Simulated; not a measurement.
Input and command of a calculation (plane waves; scalar-relativistic PAW potentials unless the input names others):

```yaml
crystal:
  lattice:
    - [0.0, 3.5064334184, 3.5064334184]
    - [3.5064334184, 0.0, 3.5064334184]
    - [3.5064334184, 3.5064334184, 0.0]
  atoms:
    - { symbol: Rb, position: [0.0, 0.0, 0.0] }
    - { symbol: Br, position: [0.5, 0.5, 0.5] }
basis:
  ecutwfc: 420
kpoints:
  mp_grid: { grid: [6, 6, 6] }
hamiltonian:
  xc: pbe
scf:
  occupations: { method: gaussian, width: 0.02 }
  initial_density: { chi_scale: 0.0 }
output:
  forces: true
  eigenvalues: true
  stress: true
```

```bash
dft run input.yaml --threads 4 --pin off --max-ram 8192MiB --backend cpu --events-out ev --progress --plain --runs-dir out
```

Abridged log:
```
Basis set: ecut = 420 eV, 1687 PW (Γ), exchange–correlation on 72×72×72 points (8 copies of the dense FFT grid, shifted against one another)
Bands: 12, of which v1, the nominal top of the filled ones, is band 8 counted from 1 (7 counted from 0)
Symmetry: 48 space group operations
k-points: 16 of 216
SCF iter   1: F=—  HF=-6054.298957 eV  |F-HF|=—  |Δ(HF+E_count)|=         —  Δρ=1.82e-2  dr2=8.44e-1  ethr=3.10e-3  ⟨swp⟩=6.4  Hψ=1308  notcnv=0
SCF iter   2: F=—  HF=-6054.057229 eV  |F-HF|=—  |Δ(HF+E_count)|=   2.42e-1  Δρ=8.01e-3  dr2=4.98e-2  ethr=3.10e-3  ⟨swp⟩=3.0  Hψ=543  notcnv=0
SCF iter   3: F=—  HF=-6054.063472 eV  |F-HF|=—  |Δ(HF+E_count)|=   6.24e-3  Δρ=3.23e-3  dr2=1.06e-2  ethr=3.12e-4  ⟨swp⟩=2.2  Hψ=393  notcnv=0
SCF iter   4: F=—  HF=-6054.069991 eV  |F-HF|=—  |Δ(HF+E_count)|=   6.52e-3  Δρ=7.50e-4  dr2=6.13e-4  ethr=6.62e-5  ⟨swp⟩=3.1  Hψ=365  notcnv=0
SCF iter   5: F=—  HF=-6054.070532 eV  |F-HF|=—  |Δ(HF+E_count)|=   5.41e-4  Δρ=9.13e-5  dr2=9.75e-6  ethr=3.83e-6  ⟨swp⟩=2.5  Hψ=314  notcnv=0
SCF iter   6: F=—  HF=-6054.070546 eV  |F-HF|=—  |Δ(HF+E_count)|=   1.42e-5  Δρ=9.04e-6  dr2=4.97e-8  ethr=6.25e-10  ⟨swp⟩=7.4  Hψ=1398  notcnv=0
SCF iter   7: F=-6054.070547 eV  HF=-6054.070547 eV  |F-HF|=8.68e-9  |Δ(HF+E_count)|=   3.12e-7  Δρ=1.17e-6  dr2=1.03e-9  ethr=3.10e-10  ⟨swp⟩=3.2  Hψ=779  notcnv=0
SCF 1 converged in 7 iterations: F = -6054.070547 eV  dr2 = 1.03e-9
SCF converged after 7 iterations
Free energy (F): -6054.070547 eV
Harris-Foulkes:  -6054.070547 eV  (|F-HF|=8.68e-9)
Internal energy: -6054.070547 eV  (E = F + TS)
E sigma→0 (E₀):  -6054.070547 eV
Fermi energy:    2.873600 eV
--- Forces (eV/Å), atoms counted from 1 ---
  atom   1  Rb     0.00000000     0.00000000     0.00000000
  atom   2  Br     0.00000000     0.00000000     0.00000000
--- Stress (GPa, compression-positive) ---
        0.025518       0.000000       0.000000
        0.000000       0.025518       0.000000
        0.000000       0.000000       0.025518
  P = ⅓ Tr σ = 0.0255 GPa (0.255 kbar)
```

Apart from outputs, empty bands and the relaxation, which only the reference makes, the input differs from a reference run on usual settings in scf.initial_density.chi_scale: not typed → 0.0. The reference, at the same geometry, ended its own course with pressure 0.03 GPa, largest force 0.000 eV/Å, gap on the mesh 4.20 eV. This run converged in 7 SCF iterations with an energy at zero smearing within 0.01 meV/atom of the reference's, pressure 0.03 GPa, largest force 0.000 eV/Å, gap on the mesh 4.20 eV.

The run took 0.56 s on 4 threads of Arm Neoverse V1, with other jobs on the host, peak memory 0.3 GiB.